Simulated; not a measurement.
## What moves the field gradients of BaZrB2O6?

Cell of run 1: a COD entry.

```
Ba Zr B O
1.0
     2.58350    1.49158   11.30433
    -2.58350    1.49158   11.30433
     0.00000   -2.98317   11.30433
Ba Zr B O
2 2 4 12
Direct
  0.00000 0.00000 0.00000
  0.50000 0.50000 0.50000
  0.25011 0.25011 0.25011
  0.75011 0.75011 0.75011
  0.11900 0.11900 0.11900
  0.61900 0.61900 0.61900
  0.38070 0.38070 0.38070
  0.88070 0.88070 0.88070
  0.58260 0.47520 0.08160
  0.08160 0.58260 0.47520
  0.47520 0.08160 0.58260
  0.58160 0.97520 0.08260
  0.97520 0.08260 0.58160
  0.08260 0.58160 0.97520
  0.42100 0.91460 0.02350
  0.02350 0.42100 0.91460
  0.91460 0.02350 0.42100
  0.52350 0.41460 0.92100
  0.41460 0.92100 0.52350
  0.92100 0.52350 0.41460
```

Sites (sets of like atoms) are named by element and the number of their first atom in this list.

Relaxed positions (PBE, cell held):

```
CELL_PARAMETERS angstrom
2.58350 1.49158 11.30433
-2.58350 1.49158 11.30433
0.00000 -2.98317 11.30433
ATOMIC_POSITIONS crystal
Ba 0.99983 0.99983 0.99983
Ba 0.49983 0.49983 0.49983
Zr 0.24983 0.24983 0.24983
Zr 0.74983 0.74983 0.74983
B 0.11905 0.11905 0.11905
B 0.61905 0.61905 0.61905
B 0.38061 0.38061 0.38061
B 0.88061 0.88061 0.88061
O 0.59225 0.46639 0.08071
O 0.08071 0.59225 0.46639
O 0.46639 0.08071 0.59225
O 0.58071 0.96639 0.09225
O 0.96639 0.09225 0.58071
O 0.09225 0.58071 0.96639
O 0.41895 0.90740 0.03330
O 0.03330 0.41895 0.90740
O 0.90740 0.03330 0.41895
O 0.53330 0.40740 0.91895
O 0.40740 0.91895 0.53330
O 0.91895 0.53330 0.40740
```

All runs are DFT with the program (plane waves and PAW, scalar-relativistic unless spin–orbit coupling is named, Γ-centred meshes, Fermi–Dirac smearing where given) in this cell.

Run 1: PBE, atoms as given; 420 eV, 5×5×5 k-points, smearing 0.02 eV.
Run 2: PBE, atoms relaxed; 420 eV, 5×5×5 k-points, smearing 0.02 eV.
Run 3: r2SCAN, at the relaxed atoms; 500 eV, 5×5×5 k-points, smearing 0.02 eV.

| run | Ba V_zz (η) | Zr V_zz (η) | B5 V_zz (η) | O9 V_zz (η) | O15 V_zz (η) |
| --- | --- | --- | --- | --- | --- |
| 1 | 2.00 (0.00) | -0.72 (0.00) | 2.56 (0.00) | -5.11 (0.90) | -5.20 (0.99) |
| 2 | 0.62 (0.00) | -0.79 (0.00) | 2.56 (0.00) | -5.27 (0.98) | -5.27 (0.98) |
| 3 | ? | ? | ? | ? | ? |

V_zz in 10²¹ V/m²; 5 of the 6 sets of like atoms are followed.

Q: Estimate the row of run 3.

A: Ba: 0.81 (0.00); Zr: -0.98 (0.00); B5: 2.69 (0.00); O9: -5.44 (0.96); O15: -5.44 (0.96). It lies nearest to run 2, from whose tensors on these sites it differs by 0.19 at most (largest principal value of the difference, on O15). Taken one at a time, the positions of the atoms (as given or relaxed) move the tensors on these sites by up to 1.38 (largest principal value of the change, on Ba), the functional (r2SCAN with its higher cutoff) by 0.19 (O15).

Without spin–orbit coupling (the program notes it for Ba and Zr) the gradients can shift by some per cent, and by up to a factor of two, as the program warns. In runs 1, 3 the atoms aren't at the calculated equilibrium (largest force 0.65, 0.27 eV/Å).

Timing: 3 timed runs behind this (inputs of 20 atoms) took 71 s to 4.8 min of wall time each, on one thread of Arm Neoverse V1. Launch command: `dft run input.yaml --threads 1 --pin off --max-ram 3072MiB --backend cpu --events-out ev --progress --plain --runs-dir out`. The hosts were shared, so the times are rough. The program was a development build.
